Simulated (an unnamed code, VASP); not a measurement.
**CaF2 in VASP and in the unnamed code**

File POSCAR:

```
CaF2
1.0
    0.6657548635      3.1014433886      3.1014433886
    3.1014433886      0.6657548635      3.1014433886
    3.1014433886      3.1014433886      0.6657548635
Ca F
1 2
Direct
    0.0000000000      0.0000000000      0.0000000000
    0.2500000000      0.2500000000      0.2500000000
    0.7500000000      0.7500000000      0.7500000000
```

INCAR.step1

```
SYSTEM = CaF2
PREC = Accurate
ENCUT = 520
ISMEAR = 0
SIGMA = 0.05
LREAL = .FALSE.
LASPH = .TRUE.
NELM = 100
NBANDS = 19
GGA = PE
ALGO = Normal
EDIFF = 1E-4
LWAVE = .TRUE.
LCHARG = .FALSE.
```

The input INCAR.step2:

```
SYSTEM = CaF2
PREC = Accurate
ENCUT = 520
EDIFF = 1E-6
ISMEAR = 0
SIGMA = 0.05
LREAL = .FALSE.
LASPH = .TRUE.
NELM = 100
ALGO = Normal
ISIF = 2
LWAVE = .FALSE.
LCHARG = .TRUE.
METAGGA = R2SCAN
LMIXTAU = .TRUE.
LELF = .TRUE.
LVHAR = .TRUE.
NBANDS = 19
ISTART = 1
```

The input KPOINTS:

```
regular mesh
0
G
  8 8 8
  0 0 0
```

Input for the unnamed code:

```yaml
crystal:
  lattice:
    - [0.6657548635, 3.1014433886, 3.1014433886]
    - [3.1014433886, 0.6657548635, 3.1014433886]
    - [3.1014433886, 3.1014433886, 0.6657548635]
  atoms:
    - { symbol: Ca, position: [0.0, 0.0, 0.0] }
    - { symbol: F, position: [0.25, 0.25, 0.25] }
    - { symbol: F, position: [0.75, 0.75, 0.75] }
basis:
  ecutwfc: 500
kpoints:
  mp_grid: { grid: [8, 8, 8] }
hamiltonian:
  xc: r2scan
scf:
  occupations: { method: gaussian, width: 0.05 }
output:
  forces: true
  stress: true
  eigenvalues: true
```

Alike in both runs: task single point; functional r2SCAN; k mesh 8 × 8 × 8; occupations gaussian, width 0.05 eV; no spin polarisation.

```csv
,VASP,unnamed code
version,VASP 6.6.1,unnamed code
potentials or method,"VASP PAW PBE potentials, release 64 (Ca_sv, F)","scalar-relativistic, plane waves, PAW"
plane-wave cutoff (eV),520,500
valence electrons in the cell,24,24
```

```csv
,VASP,unnamed code,unnamed code less VASP
gap on the k mesh at the Fermi level (eV),8.25,8.27,+0.018
least direct gap on the mesh (eV),8.25,8.27,+0.018
pressure (GPa),8.2,7.2,-0.97
largest component of the traceless stress (GPa),4.82,4.47,-0.342
rms of the force components (eV/Å),0.101,0.059,-0.0414
```

Atom by atom the forces differ by 0.041 eV/Å (rms over components).

Caveats: the PAW data sets were made with another functional, which shifts forces and pressure a little (VASP). A k mesh can miss the band edges. r2SCAN opens gaps a little over a GGA but as a rule still falls short of measured ones.
